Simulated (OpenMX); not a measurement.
The system is NiHg.

```
Hg Ni
1.0
     2.98399    0.00000    0.00000
     0.00000    2.98399    0.00000
     0.00000    0.00000    3.14000
Hg Ni
1 1
Direct
  0.00000 0.00000 0.00000
  0.50000 0.50000 0.50000
```

| Quantity | Value |
| --- | --- |
| Program | OpenMX 3.8.5 |
| Task | single point |
| Functional | PBE |
| Potentials or basis | OpenMX 2013 PBE set, Hg8.0-s3p2d2f1, Ni6.0H-s3p2d2, grid cutoff 500 Ry |
| k mesh | 9 × 9 × 9 |
| Occupations | fermi-dirac, width 0.05 eV |
| Spin | collinear spin, ferromagnetic start |
| Starting moments | [0.0, 1.0] μB |

On this cell: pressure 20.2 GPa; largest force under 0.003 eV/Å; net moment 0.00 μB per cell; band gap on the k mesh none (metal or under the smearing width).

The same run follows on a disturbed copy (atoms moved at random, drawn with an rms of 0.05 Å):

```
Hg Ni
1.0
     2.98399    0.00000    0.00000
     0.00000    2.98399    0.00000
     0.00000    0.00000    3.14000
Hg Ni
1 1
Direct
  0.00546 0.99824 0.02097
  0.50696 0.48982 0.50543
```

**Question.** What does the disturbed cell give?

**Answer.** The energy (extrapolated to zero smearing) moves by +7.0 meV/atom; pressure 20.3 GPa; largest force 0.507 eV/Å; net moment 0.00 μB per cell; band gap on the k mesh none (metal or under the smearing width).

Forces in eV/Å, atoms in the order of the input:
```
Hg   0.038 -0.210 -0.459
Ni  -0.033  0.218  0.442
```

Caveats: the basis of atomic orbitals isn't converged, which shifts pressures, moduli and gaps; so large a pressure means that the cell lies far from this level's equilibrium, or that cutoff or potentials fall short (some runs).

Of two timed runs behind this (PBE single point; inputs of 2 atoms), the shorter took 9.8 min of wall time and the longer 10 min, on one thread of Arm Neoverse V1. Launch command: `openmx NiHg.dat -nt 1 > NiHg.std`. The hosts were shared, so the times are rough.
